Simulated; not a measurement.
SnO₂ (Pa-3) from a database structure, relaxed with r2SCAN. The symmetry is Pa-3 (No. 205, cubic); a = 5.101 Å in the conventional setting, 11.06 Å³ an atom. Sn is surrounded by 6 O at 2.08 Å; O is surrounded by 3 Sn at 2.08 Å.

```cif
data_structure
_symmetry_space_group_name_H-M 'Pa-3'
_symmetry_Int_Tables_number 205
_cell_length_a 5.1006
_cell_length_b 5.1006
_cell_length_c 5.1006
_cell_angle_alpha 90.000
_cell_angle_beta 90.000
_cell_angle_gamma 90.000
_cell_volume 132.69
loop_
_atom_site_label
_atom_site_type_symbol
_atom_site_symmetry_multiplicity
_atom_site_Wyckoff_symbol
_atom_site_fract_x
_atom_site_fract_y
_atom_site_fract_z
_atom_site_occupancy
Sn1 Sn 4 a 0.00000 0.50000 0.50000 1
O1 O 8 c 0.33973 0.16027 0.83973 1
```

3 runs of the program on this cell differ in the functional (and in the settings that go with it). Levels are in eV from each run's valence top; v1 is the last filled band, c1 the first empty one.

Run A, mean stress -2.0 GPa (compression positive):
```tsv
point	v4	v3	v2	v1	c1	c2
Γ	-0.36	-0.11	-0.11	-0.11	2.57	8.24
M	-0.36	-0.36	-0.36	-0.36	6.81	6.81
R	-0.76	-0.76	-0.76	-0.76	7.39	7.39
```

Run B, mean stress 0.0 GPa (compression positive):
```tsv
point	v4	v3	v2	v1	c1	c2
Γ	-0.30	-0.09	-0.09	-0.09	1.59	6.95
M	-0.34	-0.34	-0.34	-0.34	5.63	5.63
R	-0.67	-0.67	-0.67	-0.67	6.15	6.15
```

Run C, mean stress -2.1 GPa (compression positive):
```tsv
point	v4	v3	v2	v1	c1	c2
Γ	-0.36	-0.10	-0.10	-0.10	3.27	9.03
M	-0.36	-0.36	-0.36	-0.36	7.58	7.58
R	-0.77	-0.77	-0.77	-0.77	8.17	8.17
```

Problem. Match the runs to r2SCAN, HSE06, PBE0.

Solution. A is HSE06, B is r2SCAN, C is PBE0. In order of the gap: r2SCAN 1.59, HSE06 2.57, PBE0 3.27 eV. The stress vanishes for r2SCAN, which relaxed the cell.

The values are computed, spin-unpolarised, and not measurements.

The runs are scalar-relativistic, without spin-orbit coupling.

The program warns that its thresholds are loose for a hybrid's stress.

The meshes of the hybrids are coarse, so their gaps aren't converged to the digits shown.

Wall time of the runs with 12 atoms in the input: r2SCAN single point, 10 s; PBE band structure, 14 s; PBE relaxation, 19 s; r2SCAN relaxation, 22 s; PBE0 single point, 81 s; HSE06 single point, 1.7 min. They ran on one NVIDIA H100 GPU, with 2 threads of AMD EPYC 7R13 (Zen 3). The times give a sense of scale, and aren't a controlled comparison. The hosts were shared, so the times are rough. The program was a development build.
